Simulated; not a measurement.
Runs of the program on Ti2Ag. The cell holds a slab with vacuum, 6 atoms: a = 2.945 Å, b = 2.945 Å, c = 24.968 Å, α = 90.00°, β = 90.00°, γ = 90.00°.

```tsv
level	cutoff (eV)	gap on the mesh (eV)	largest force (eV/Å)	work function (eV)
revPBE	420	none	0.12	3.76
PBEsol	420	none	0.39	(c)
LDA	420	none	(b)	4.17
BLYP	420	none	(a)	3.59
r2SCAN	500	none	0.20	3.89
RPBE	420	none	0.12	3.75
```

Alike in all rows: task projected density of states; potentials or basis built-in PAW; no spin polarisation; cell the (0 0 1) slab of Ti2Ag, cut from the database cell, not relaxed; k mesh 9 × 9 × 1; smearing fermi-dirac 0.05 eV.

**Question.** Estimate the missing entries.

**Answer.** (a) 0.19; (b) 0.61; (c) 3.98.

Caveats: the PAW data sets come from PBE, with cores solved anew for the run's functional, which leaves a small shift of forces and pressure; the density of states is complete only up to the lowest level of the last band computed.

A k mesh can miss the band edges, and the runs leave out spin-orbit coupling on Ag.

A gap of «none» marks a metal or a gap under the smearing width.

Runs at the PBE level aren't shown here.

Cost: 6 timed runs behind this (inputs of 6 atoms) took 17 to 34 s of wall time each (median 18 s), on 4 threads of Arm Neoverse V2. Launch command: `dft run input.yaml --threads 4 --pin off --max-ram 11264MiB --backend cpu --events-out ev --progress --plain --runs-dir out`. The hosts were shared, so the times are rough. The program was a development build.
